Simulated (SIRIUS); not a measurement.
# AlAs (F-43m) in SIRIUS: reference runs

Aim: a first look at AlAs with PBEsol, on the cell as given.

Everything below comes from runs of SIRIUS, more than one build. Logs are shortened: lines on timing, memory, paths and dates and some standing lists are left out, and cuts for length are marked. The log counts tension as positive stress, the text compression.

**The experiment to reproduce.**

A printed reference work, data compilation reports, for a bulk crystal of AlAs at 4 K: band gap 2.229 ± 0.001 eV (an exciton energy, a little under the gap).

The runs below are set against these values where they give the same quantity.

## 1. Starting point

The structure is cubic, space group F-43m (No. 216). Conventional cell: a = 5.661 Å, b = 5.661 Å, c = 5.661 Å, α = 90.00°, β = 90.00°, γ = 90.00°. Around As (site symmetry -43m) lie 4 Al at 2.45 Å. Al (site symmetry -43m) has 4 As at 2.45 Å as nearest neighbours.

## 2. Single point, PBEsol

sirius.json reads:

```json
{
  "control": {
    "processing_unit": "cpu",
    "verbosity": 2,
    "num_bands_to_print": 16,
    "print_forces": true,
    "print_stress": true
  },
  "parameters": {
    "electronic_structure_method": "pseudopotential",
    "xc_functionals": ["XC_GGA_X_PBE_SOL", "XC_GGA_C_PBE_SOL"],
    "gk_cutoff": 9.2,
    "pw_cutoff": 18.4,
    "ngridk": [8, 8, 8],
    "shiftk": [0, 0, 0],
    "smearing": "fermi_dirac",
    "smearing_width": 0.0018374661,
    "num_bands": 16,
    "num_mag_dims": 0,
    "num_dft_iter": 100,
    "energy_tol": 1e-08,
    "density_tol": 1e-06
  },
  "iterative_solver": {
    "type": "davidson",
    "min_tolerance": 1e-09,
    "tolerance_scale": [0.1, 0.25]
  },
  "mixer": {
    "type": "anderson",
    "beta": 0.7,
    "max_history": 8
  },
  "settings": {
    "tol_ne": 1e-10,
    "pseudo_grid_cutoff": 6.5
  },
  "unit_cell": {
    "lattice_vectors": [
      [0.0, 5.348680823141, 5.348680823141],
      [5.348680823141, 0.0, 5.348680823141],
      [5.348680823141, 5.348680823141, 0.0]
    ],
    "atom_coordinate_units": "lattice",
    "atom_types": ["As", "Al"],
    "atom_files": {
      "As": "As.json",
      "Al": "Al.json"
    },
    "atoms": {
      "As": [
        [0.75, 0.75, 0.75]
      ],
      "Al": [
        [0.0, 0.0, 0.0]
      ]
    }
  }
}
```

Potentials or basis: PseudoDojo 0.4.1 PBEsol standard (scalar relativistic).

On the command line:

```console
$ upf_to_json As.upf
$ upf_to_json Al.upf
$ OMP_NUM_THREADS=1 sirius.scf --input=sirius.json --output=out.json --task=0
```

The program printed:

```text
[info] SIRIUS version : 7.10.0
[info] number of MPI ranks           : 1
[info] MPI grid                      : 1 1
[info] maximum number of OMP threads : 1
[fft] FFT context for density and potential
[fft] =====================================
[fft]   comm size                             : 1
[fft]   plane wave cutoff                     : 18.4
[fft]   grid size                             : 48 48 48   total : 110592
[fft]   grid limits                           : -23 24   -23 24   -23 24
[fft]   number of G-vectors within the cutoff : 16156
[fft]   local number of G-vectors             : 16156
[fft]   number of G-shells                    : 874
[fft] FFT context for coarse grid
[fft] =====================================
[fft]   comm size                             : 1
[fft]   plane wave cutoff                     : 18.4
[fft]   grid size                             : 48 48 48   total : 110592
[fft]   grid limits                           : -23 24   -23 24   -23 24
[fft]   number of G-vectors within the cutoff : 16156
[fft]   local number of G-vectors             : 16156
[fft]   number of G-shells                    : 874
[unit cell] lattice vectors
[unit cell]   a1 :       0.0000000000      5.3486808231      5.3486808231
[unit cell]   a2 :       5.3486808231      0.0000000000      5.3486808231
[unit cell]   a3 :       5.3486808231      5.3486808231      0.0000000000
[unit cell] reciprocal lattice vectors
[unit cell]   b1 :      -0.5873584081      0.5873584081      0.5873584081
[unit cell]   b2 :       0.5873584081     -0.5873584081      0.5873584081
[unit cell]   b3 :       0.5873584081      0.5873584081     -0.5873584081
[unit cell] unit cell volume :       306.03425702 [a.u.^3]
[unit cell] 1/sqrt(omega)    :         0.05716300
[unit cell] MT volume        :         0.00000000 ( 0.00%)
[unit cell] IT volume        :       306.03425702 (100.00%)
[unit cell] number of atom types : 2
[unit cell] type id : 0 symbol : As mt_radius :  13.410000 num_atoms : 1
[unit cell] type id : 1 symbol : Al mt_radius :  18.750000 num_atoms : 1
[unit cell] total number of atoms : 2
[unit cell] number of symmetry classes : 2
[unit cell] number of PAW atoms : 0
[unit cell] atom id  type id  class id             position                      vector_field
[unit cell] ------------------------------------------------------------------------------------------
[unit cell]      0        0        0      0.75000   0.75000   0.75000      0.00000   0.00000   0.00000
[unit cell]      1        1        1      0.00000   0.00000   0.00000      0.00000   0.00000   0.00000
[unit cell] atom id         position (Cartesian, a.u.)
[unit cell] ---------------------------------------------
[unit cell]      0       8.023021    8.023021    8.023021
[unit cell]      1       0.000000    0.000000    0.000000
[unit cell] class id : 0 atom id : 0
[unit cell] class id : 1 atom id : 1
[unit cell] minimum bond length:     4.632093
[unit cell] total number of pseudo wave-functions: 13
[sym] space group number   : 216
[sym] international symbol : F-43m
[sym] Hall symbol          : F -4 2 3
[sym] space group transformation matrix :
[sym]   0.0000  0.5000  0.5000
[sym]  -0.5000 -0.5000  0.0000
[sym]   0.5000  0.0000  0.5000
[sym] space group origin shift :
[sym]   0.0000  0.0000  0.0000
[sym] number of space group operations  : 24
[sym] number of magnetic group operations : 24
[sym] metric tensor error: 0.0000e+00
[sym] rotation matrix error: 7.6989e-17
[sym] symmetry operations
[... list of symmetry operations ...]
[atom type] label          : As
[atom type] --------------------------------------------------------------------------------
[atom type] symbol         : As
[atom type] name           :
[atom type] zn             : 15
[atom type] mass           : 0
[... 187 lines left out ...]
[find] | SCF iteration   2 out of 100|
[diagonalize] iterative solver tolerance (occupied, empty): 0.000142006 0.000142006
[diagonalize] average number of iterations: 3.44828
[... levels, occupations and energy terms ...]
[find] Total energy                   :    -108.28489073 (Ha),    -216.56978146 (Ry)
[find] Free energy (E-TS)             :    -108.28489073 (Ha),    -216.56978146 (Ry)
[find] band gap (eV)                  :       1.38021654
[find] Efermi                         :       0.25864059
[find] iteration : 2, RMS : 5.675091182761e-04, energy difference : -1.012123141720e-03
[find] Hartree energy of density residual : 6.074616821508e-05
[find] | SCF iteration   3 out of 100|
[diagonalize] iterative solver tolerance (occupied, empty): 3.55014e-05 3.55014e-05
[diagonalize] average number of iterations: 2.51724
[find] Total energy                   :    -108.28497532 (Ha),    -216.56995063 (Ry)
[find] Free energy (E-TS)             :    -108.28497532 (Ha),    -216.56995063 (Ry)
[find] band gap (eV)                  :       1.32498694
[find] Efermi                         :       0.25997352
[find] iteration : 3, RMS : 8.993436093923e-05, energy difference : -8.458497258346e-05
[find] Hartree energy of density residual : 7.466882001933e-08
[find] | SCF iteration   4 out of 100|
[diagonalize] iterative solver tolerance (occupied, empty): 8.87535e-06 8.87535e-06
[... 38 lines left out ...]
[find] Free energy (E-TS)             :    -108.28498315 (Ha),    -216.56996629 (Ry)
[find] band gap (eV)                  :       1.32556163
[find] Efermi                         :       0.26000658
[find] iteration : 8, RMS : 1.345536233086e-07, energy difference : -5.695355298485e-09
[find] Hartree energy of density residual : 4.611437505403e-12
[find] | SCF iteration   9 out of 100|
[diagonalize] iterative solver tolerance (occupied, empty): 7.91413e-09 7.91413e-09
[diagonalize] average number of iterations: 3.44828
[find] Total energy                   :    -108.28498315 (Ha),    -216.56996629 (Ry)
[find] Free energy (E-TS)             :    -108.28498315 (Ha),    -216.56996629 (Ry)
[find] band gap (eV)                  :       1.32554828
[find] Efermi                         :       0.26000619
[find] iteration : 9, RMS : 6.799494062582e-08, energy difference : -1.141003735938e-09
[find] Hartree energy of density residual : 5.225592423016e-13
[find] bands are converged : true
[find] iterative solver converged : false
[find] +------------------------------+
[find] | SCF iteration  10 out of 100|
[find] +------------------------------+
[diagonalize] iterative solver tolerance (occupied, empty): 1.97853e-09 1.97853e-09
[diagonalize] average number of iterations: 3.89655
[diagonalize] Lowest band energies
[diagonalize] ik:    0   -1.031433   -1.031433   -1.031433   -1.030994   -1.030994   -0.201778    0.235366    0.235366    0.235366    0.307057    0.392240    0.392240    0.392240    0.556087    0.567354    0.567354
[diagonalize] ik:    1   -1.031431   -1.031428   -1.031428   -1.030993   -1.030993   -0.196157    0.182208    0.229432    0.229432    0.335317    0.402612    0.402612    0.406370    0.543988    0.543988    0.582839
[diagonalize] ik:    2   -1.031427   -1.031415   -1.031415   -1.030991   -1.030991   -0.180558    0.110057    0.217744    0.217744    0.329054    0.414935    0.414935    0.469475    0.539883    0.539883    0.575344
[diagonalize] ik:    3   -1.031423   -1.031404   -1.031404   -1.030988   -1.030988   -0.160370    0.053078    0.208427    0.208427    0.316373    0.410336    0.410336    0.513633    0.587991    0.587991    0.589057
[diagonalize] ik:    4   -1.031421   -1.031399   -1.031399   -1.030987   -1.030987   -0.149578    0.029684    0.205045    0.205045    0.311595    0.405917    0.405917    0.514295    0.641589    0.659102    0.659102
[diagonalize] ...
[diagonalize] ik:   24   -1.031444   -1.031384   -1.031373   -1.031006   -1.030971   -0.142303    0.058082    0.140682    0.159831    0.335362    0.369732    0.472024    0.557091    0.603313    0.645741    0.725536
[diagonalize] ik:   25   -1.031430   -1.031392   -1.031368   -1.031002   -1.030974   -0.132237    0.047583    0.116412    0.153711    0.350567    0.421182    0.456441    0.532454    0.568893    0.660241    0.710974
[diagonalize] ik:   26   -1.031418   -1.031403   -1.031374   -1.030997   -1.030978   -0.135816    0.051943    0.111018    0.165478    0.367610    0.426739    0.455781    0.519709    0.548959    0.600293    0.752434
[diagonalize] ik:   27   -1.031448   -1.031376   -1.031362   -1.031009   -1.030967   -0.128895    0.041172    0.135563    0.141168    0.323680    0.358287    0.531748    0.559248    0.621814    0.690129    0.694158
[diagonalize] ik:   28   -1.031421   -1.031403   -1.031362   -1.031001   -1.030974   -0.128294    0.048517    0.117377    0.130431    0.391131    0.441887    0.442815    0.455573    0.622596    0.689872    0.695746
[find] Charges and magnetic moments
[find] --------------------------------------------------------------------------------
[find] total charge          : 18.000000
[find] Energy
[find] --------------------------------------------------------------------------------
[find] valence_eval_sum               :      -9.80664765
[find] <rho|V^{XC}>                   :     -17.06563969
[find] <rho|E^{XC}>                   :     -24.59737005
[find] <mag|B^{XC}>                   :       0.00000000
[find] <rho|V^{H}>                    :      74.85448848
[find] one-electron contribution      :     -67.59549644 (Ha),    -135.19099289 (Ry)
[find] hartree contribution           :      37.42724424
[find] xc contribution                :     -24.59737005
[find] ewald contribution             :     -53.51936302
[find] PAW contribution               :       0.00000000
[find] smearing (-TS)                 :      -0.00000000
[find] SCF correction                 :       0.00000213
[find] Total energy                   :    -108.28498315 (Ha),    -216.56996629 (Ry)
[find] Free energy (E-TS)             :    -108.28498315 (Ha),    -216.56996629 (Ry)
[find] band gap (eV)                  :       1.32555147
[find] Efermi                         :       0.26000608
[find] iteration : 10, RMS : 4.063663704868e-08, energy difference : -2.196713921876e-10
[find] Hartree energy of density residual : 8.457638781632e-13
[find] bands are converged : true
[find] iterative solver converged : true
[find] converged after 11 SCF iterations!
[find] Charges and magnetic moments
[find] --------------------------------------------------------------------------------
[find] total charge          : 18.000000
[find] Energy
[find] --------------------------------------------------------------------------------
[find] valence_eval_sum               :      -9.80664765
[find] <rho|V^{XC}>                   :     -17.06563969
[find] <rho|E^{XC}>                   :     -24.59737005
[find] <mag|B^{XC}>                   :       0.00000000
[find] <rho|V^{H}>                    :      74.85448848
[find] one-electron contribution      :     -67.59549644 (Ha),    -135.19099289 (Ry)
[find] hartree contribution           :      37.42724424
[find] xc contribution                :     -24.59737005
[find] ewald contribution             :     -53.51936302
[find] PAW contribution               :       0.00000000
[find] smearing (-TS)                 :      -0.00000000
[find] SCF correction                 :       0.00000213
[find] Total energy                   :    -108.28498315 (Ha),    -216.56996629 (Ry)
[find] Free energy (E-TS)             :    -108.28498315 (Ha),    -216.56996629 (Ry)
[find] band gap (eV)                  :       1.32555147
[find] Efermi                         :       0.26000608
[ground_state] === stress tensor components [kbar] ===
[ground_state] === stress_kin ===
[ground_state] -49315.646338   -0.000000    0.000000
[ground_state]    -0.000000-49315.646338    0.000000
[ground_state]     0.000000    0.000000-49315.646338
[ground_state] === stress_har ===
[ground_state] -11993.726986   -0.000000    0.000000
[ground_state]    -0.000000-11993.726986    0.000000
[ground_state]     0.000000    0.000000-11993.726986
[ground_state] === stress_ewald ===
[ground_state] 17150.518068    0.000000   -0.000000
[ground_state]     0.00000017150.518068   -0.000000
[ground_state]    -0.000000   -0.00000017150.518068
[ground_state] === stress_vloc ===
[ground_state]  3180.885148    0.000000    0.000000
[ground_state]     0.000000 3180.885148   -0.000000
[ground_state]     0.000000   -0.000000 3180.885148
[ground_state] === stress_xc ===
[ground_state] -7107.129324   -0.000000    0.000000
[ground_state]    -0.000000-7107.129324    0.000000
[ground_state]     0.000000    0.000000-7107.129324
[ground_state] === stress_core ===
[ground_state] 12726.411462    0.000000   -0.000000
[ground_state]     0.00000012726.411462   -0.000000
[ground_state]    -0.000000   -0.00000012726.411462
[ground_state] === stress_nonloc ===
[ground_state] 35353.489310    0.000000    0.000000
[ground_state]     0.00000035353.489310   -0.000000
[ground_state]     0.000000   -0.00000035353.489310
[ground_state] === stress_us_nl ===
[ground_state] 35353.489310    0.000000    0.000000
[ground_state]     0.00000035353.489310   -0.000000
[ground_state]     0.000000   -0.00000035353.489310
[ground_state] === stress_total ===
[ground_state]    -5.198659   -0.000000   -0.000000
[ground_state]    -0.000000   -5.198659    0.000000
[ground_state]    -0.000000    0.000000   -5.198659
[ground_state] ==== total Forces in Ha/bohr =====
[ground_state] atom:    0, force:      -0.0000000      0.0000000     -0.0000000
[ground_state] atom:    1, force:       0.0000000      0.0000000     -0.0000000
[ground_state] ==== ultrasoft contribution from Qij =====
[ground_state] atom:    0, force:       0.0000000      0.0000000      0.0000000
[... 7 lines left out ...]
[ground_state] ==== contribution from core density =====
[ground_state] atom:    0, force:       0.0000000      0.0000000      0.0000000
[ground_state] atom:    1, force:       0.0000000      0.0000000     -0.0000000
[ground_state] ==== Ewald forces from ions =====
[ground_state] atom:    0, force:      -0.0000000      0.0000000     -0.0000000
[ground_state] atom:    1, force:       0.0000000      0.0000000      0.0000000
[~DFT_ground_state] local op. applied: 12524
[~DFT_ground_state] evp. work count: 3210.86
[~DFT_ground_state] number of iterative solver steps: 1265
```

Run time: 42 s. Hardware: 1 thread of Arm Neoverse V1, shared host; peak memory 0.43 GiB.

What came out:

```yaml
Free_energy: -2946.5845 eV
Pressure: 0.5 GPa
Band_gap_on_the_k_mesh: 1.33 eV
```

[end of part 1 of 2]
